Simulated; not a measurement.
## TiAl15O24: frames of a relaxation, Ti_Al, charge +1, atoms relaxed at the host's cell

All numbers are calculated (PBE, no spin polarisation, no spin-orbit coupling; PAW set soft_2, 420 eV, k-mesh 2×2×2 shifted by half a step), not measured.

Positions in Å and forces in eV/Å; free energies count from the last frame, uniform background for the charge.

```
40
Lattice="-4.809 -2.776 4.375 4.809 -2.776 4.375 0.000 5.552 4.375" Properties=species:S:1:pos:R:3:forces:R:3 pbc="T T T" step=1 dE=0.483eV
Ti    0.000    0.000    1.898    0.000    0.000   -0.398
Al   -0.003   -2.779    6.310    0.064   -0.093    0.040
Al   -2.405    1.392    6.310   -0.113   -0.009    0.040
Al    2.408    1.386    6.310    0.049    0.102    0.040
Al    0.000    0.000    4.643    0.000    0.000    0.892
Al    0.005   -2.750    8.982    0.371    0.793   -0.425
Al   -2.384    1.371    8.982    0.502   -0.718   -0.425
Al    2.379    1.379    8.982   -0.872   -0.076   -0.425
Al    0.000    0.000    8.510    0.000    0.000   -0.001
Al   -0.010    2.770    4.127    0.111    0.032   -0.239
Al    2.404   -1.376    4.127   -0.028   -0.112   -0.239
Al   -2.394   -1.394    4.127   -0.083    0.080   -0.239
Al    0.000    0.000   11.185    0.000    0.000   -0.243
Al    0.004    2.751    6.810    0.150   -1.063    0.311
Al    2.380   -1.379    6.810   -0.996    0.401    0.311
Al   -2.385   -1.372    6.810    0.845    0.662    0.311
O     0.935    1.379    7.662    0.045    0.163   -0.079
O    -3.878    1.392    7.664   -0.065   -0.085    0.281
O    -1.475   -2.768    7.638   -0.257   -0.169    0.095
O    -1.512    0.023    3.328    0.977    0.147   -0.894
O    -0.734    1.480    5.478    0.097    0.211   -0.251
O    -0.740   -1.263    9.841   -0.047   -0.212    0.028
O    -3.036   -2.658    5.428   -1.873   -0.147    1.105
O     1.678   -2.671    5.486    0.347    0.170   -0.056
O     0.727   -1.499    7.662    0.119   -0.121   -0.079
O     0.776    1.298    3.328   -0.361   -0.920   -0.894
O     3.144    2.663    7.664   -0.041    0.099    0.281
O    -1.660    2.662    7.638   -0.018    0.308    0.095
O    -1.662    0.120    7.662   -0.164   -0.042   -0.079
O     3.135    0.107    7.638    0.275   -0.138    0.095
O     0.737   -1.321    3.328   -0.616    0.773   -0.894
O     0.734   -4.054    7.664    0.106   -0.014    0.281
O     1.649   -0.104    5.478    0.134   -0.190   -0.251
O    -3.152   -0.117    5.486   -0.026   -0.385   -0.056
O    -0.724    1.273    9.841   -0.160    0.146    0.028
O    -0.784    3.958    5.428    0.809    1.696    1.105
O    -0.914   -1.376    5.478   -0.231   -0.021   -0.251
O     3.820   -1.300    5.428    1.064   -1.549    1.105
O     1.475    2.789    5.486   -0.320    0.215   -0.056
O     1.464   -0.009    9.841    0.207    0.066    0.028
```

```
40
Lattice="-4.809 -2.776 4.375 4.809 -2.776 4.375 0.000 5.552 4.375" Properties=species:S:1:pos:R:3:forces:R:3 pbc="T T T" step=2 dE=0.129eV
Ti    0.000    0.000    1.888    0.000    0.000   -0.190
Al   -0.001   -2.780    6.312    0.049   -0.118    0.018
Al   -2.407    1.391    6.312   -0.126    0.017    0.018
Al    2.408    1.389    6.312    0.078    0.101    0.018
Al    0.000    0.000    4.653    0.000    0.000    0.316
Al    0.007   -2.748    8.983    0.218    0.428   -0.262
Al   -2.384    1.368    8.983    0.262   -0.403   -0.262
Al    2.377    1.380    8.983   -0.480   -0.025   -0.262
Al    0.000    0.000    8.516    0.000    0.000    0.018
Al   -0.007    2.770    4.123    0.114   -0.055   -0.215
Al    2.402   -1.379    4.123   -0.105   -0.071   -0.215
Al   -2.395   -1.391    4.123   -0.009    0.126   -0.215
Al    0.000    0.000   11.184    0.000    0.000   -0.047
Al    0.003    2.738    6.815    0.114   -0.499    0.211
Al    2.370   -1.372    6.815   -0.489    0.151    0.211
Al   -2.373   -1.366    6.815    0.375    0.348    0.211
O     0.938    1.376    7.664   -0.013    0.120   -0.073
O    -3.879    1.394    7.672    0.002   -0.103    0.097
O    -1.477   -2.773    7.641   -0.112   -0.065    0.084
O    -1.488    0.017    3.297    0.251    0.097   -0.252
O    -0.739    1.487    5.470    0.094    0.158   -0.090
O    -0.741   -1.269    9.845    0.006   -0.088   -0.011
O    -3.073   -2.659    5.441   -0.927   -0.169    0.553
O     1.684   -2.666    5.487    0.053    0.117   -0.093
O     0.722   -1.500    7.664    0.110   -0.048   -0.073
O     0.759    1.280    3.297   -0.041   -0.266   -0.252
O     3.147    2.663    7.672   -0.090    0.050    0.097
O    -1.663    2.666    7.641    0.000    0.130    0.084
O    -1.660    0.124    7.664   -0.097   -0.071   -0.073
O     3.140    0.107    7.641    0.112   -0.065    0.084
O     0.730   -1.297    3.297   -0.210    0.169   -0.252
O     0.733   -4.056    7.672    0.088    0.053    0.097
O     1.657   -0.103    5.470    0.090   -0.161   -0.090
O    -3.151   -0.126    5.487    0.075   -0.105   -0.093
O    -0.728    1.276    9.845   -0.079    0.039   -0.011
O    -0.766    3.990    5.441    0.318    0.887    0.553
O    -0.918   -1.383    5.470   -0.184    0.003   -0.090
O     3.839   -1.331    5.441    0.610   -0.719    0.553
O     1.466    2.791    5.487   -0.128   -0.013   -0.093
O     1.469   -0.007    9.845    0.073    0.049   -0.011
```

```
40
Lattice="-4.809 -2.776 4.375 4.809 -2.776 4.375 0.000 5.552 4.375" Properties=species:S:1:pos:R:3:forces:R:3 pbc="T T T" step=6 dE=0.000eV
Ti    0.000    0.000    1.888    0.000    0.000    0.025
Al   -0.002   -2.790    6.303   -0.003    0.004    0.007
Al   -2.416    1.397    6.303    0.005    0.000    0.007
Al    2.418    1.393    6.303   -0.002   -0.004    0.007
Al    0.000    0.000    4.667    0.000    0.000    0.008
Al    0.020   -2.740    8.969   -0.009    0.008    0.005
Al   -2.383    1.353    8.969    0.011    0.004    0.005
Al    2.363    1.388    8.969   -0.002   -0.012    0.005
Al    0.000    0.000    8.522    0.000    0.000   -0.012
Al    0.002    2.763    4.115   -0.004   -0.019   -0.008
Al    2.391   -1.383    4.115   -0.014    0.013   -0.008
Al   -2.394   -1.379    4.115    0.019    0.006   -0.008
Al    0.000    0.000   11.190    0.000    0.000   -0.010
Al    0.004    2.723    6.828   -0.003   -0.005   -0.002
Al    2.356   -1.365    6.828   -0.003    0.006   -0.002
Al   -2.360   -1.358    6.828    0.006    0.000   -0.002
O     0.937    1.371    7.659    0.002    0.000   -0.002
O    -3.878    1.385    7.665   -0.004   -0.003   -0.009
O    -1.476   -2.780    7.650   -0.003   -0.004    0.006
O    -1.487    0.034    3.304    0.009   -0.001   -0.002
O    -0.735    1.506    5.472    0.000    0.005   -0.003
O    -0.733   -1.273    9.843    0.003    0.001   -0.008
O    -3.114   -2.681    5.458    0.015    0.001    0.013
O     1.678   -2.657    5.476   -0.003    0.009   -0.003
O     0.719   -1.497    7.659   -0.001   -0.002   -0.002
O     0.773    1.270    3.304   -0.005   -0.007   -0.002
O     3.138    2.666    7.665   -0.001    0.005   -0.009
O    -1.669    2.669    7.650   -0.002    0.004    0.006
O    -1.656    0.126    7.659   -0.001    0.001   -0.002
O     3.146    0.111    7.650    0.005    0.000    0.006
O     0.714   -1.304    3.304   -0.004    0.008   -0.002
O     0.740   -4.051    7.665    0.005   -0.002   -0.009
O     1.671   -0.116    5.472    0.004   -0.002   -0.003
O    -3.140   -0.125    5.476    0.009   -0.002   -0.003
O    -0.736    1.272    9.843    0.000   -0.003   -0.008
O    -0.765    4.038    5.458   -0.007   -0.014    0.013
O    -0.936   -1.389    5.472   -0.004   -0.002   -0.003
O     3.879   -1.356    5.458   -0.009    0.013    0.013
O     1.462    2.782    5.476   -0.006   -0.007   -0.003
O     1.469    0.001    9.843   -0.002    0.002   -0.008
```

Timing: 5 timed runs behind this took 2 to 56 s of wall time each (median 4.5 s), on 8 threads of Arm Neoverse V1. For example: PBE single point (40 atoms), 2 s; PBE cell relaxation (10 atoms), 4.5 s; PBE relaxation (40 atoms), 20 s; PBE phonon run, 56 s. Launch command: `dft run input.yaml --threads 8 --pin off --max-ram 16384MiB --backend cpu --events-out ev --progress --plain --runs-dir out`. This isn't a like-for-like benchmark. The machines were shared with other jobs. The program was a development build.
